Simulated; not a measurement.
## CsHgF3: the gap from level to level

A database entry relaxed whole under PBEsol at zero pressure (Pm-3m, No. 221):

```
CELL_PARAMETERS angstrom
4.57000 0.00000 0.00000
0.00000 4.57000 0.00000
0.00000 0.00000 4.57000
ATOMIC_POSITIONS crystal
Cs 0.00000 0.00000 0.00000
Hg 0.50000 0.50000 0.50000
F 0.00000 0.50000 0.50000
F 0.50000 0.00000 0.50000
F 0.50000 0.50000 0.00000
```

Its volume is 19.09 Å³ an atom, +0.0 % against the entry's 19.09, a cell as deposited in COD (1969).

Single points on this cell with plane-wave PAW DFT (hybrids 420 eV; fermi-dirac occupations of width 0.020 eV; no moments): HSE06 on a 6×6×6 Γ-centred mesh; PBE0 on a 6×6×6 Γ-centred mesh. A PBEsol run on the same cell placed the band edges, to judge whether these meshes hold them.

**Question.** How do gap, pressure and charges move from level to level?

**Answer.** The runs give:

| level | gap (eV), or kind | pressure (GPa) | Bader charge of Cs (e) | Bader charge of Hg (e) | Bader charge of F (e) |
| --- | --- | --- | --- | --- | --- |
| HSE06 | 2.42 | 1.6 | +0.93 | +1.36 | -0.76 |
| PBE0 | 3.16 | 1.5 | +0.93 | +1.36 | -0.77 |

PBE0 keeps its exact exchange at long range, where HSE06 screens it, and its gap is wider by 0.74 eV on their common mesh. Under PBEsol spin-orbit coupling moves the gap by -0.11 eV, which both lack.

Caveats: the relaxation kept the start's symmetry; HSE06 is read on its mesh and at the zone's corners, PBE0 on its mesh alone; hybrid pressures are good to a few tenths of a GPa; pressure is positive in compression.

Cost: 5 timed runs behind this (inputs of 5 atoms) needed 2.6 s to 3.3 min of wall time each (median 35 s), on 2 threads of Intel Xeon 6975P-C (Granite Rapids). Launch command: `dft run input.yaml --threads 2 --pin off --max-ram 5632MiB --backend cpu --events-out ev --progress --plain --runs-dir out`. The hosts were shared, and the program was a development build.
